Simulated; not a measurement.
## Zr2AlSi: the effect of functional

Crystal: Zr2AlSi.

```
Zr Si Al
1.0
     3.84949    0.00000    0.00000
     0.00000    1.92723    5.09051
     0.00000   -1.92723    5.09051
Zr Si Al
2 1 1
Cartesian
  1.9247 0.0000 8.7179
  0.0000 0.0000 1.4602
  1.9247 0.0000 5.9023
  0.0000 0.0000 4.2817
```

The cell comes from a database or a generator and needn't be the stable form of this composition.

Alike in all runs:

| Quantity | Value |
| --- | --- |
| Program | unnamed code |
| Task | band structure |
| Potentials or basis | all-electron LAPW, scalar-relativistic |
| Basis error allowed | 0.002 eV/atom |
| k mesh | 7 × 7 × 7 |
| Occupations | fermi-dirac, width 0.05 eV |
| Spin | no spin polarisation |

Task: One run gave: pressure -0.6 GPa; largest force 0.11 eV/Å. Which functional did it use?
A. LDA
B. r2SCAN
C. PBEsol

Result: B.

| functional | cutoff | pressure (GPa) | largest force (eV/Å) |
| --- | --- | --- | --- |
| PBEsol | 173 eV (chosen from the basis error) | -3.3 | 0.08 |
| LDA | 173 eV (chosen from the basis error) | -6.0 | 0.05 |
| r2SCAN | 174 eV (chosen from the basis error) | -0.6 | 0.11 |

Wall times with 4 atoms in the input: PBEsol band structure, 33 s; LDA band structure, 34 s; r2SCAN band structure, 36 s. They ran on 2 threads of Arm Neoverse V2. Each time covers all that its run computed. The hosts were shared with other jobs. The program was a development build.
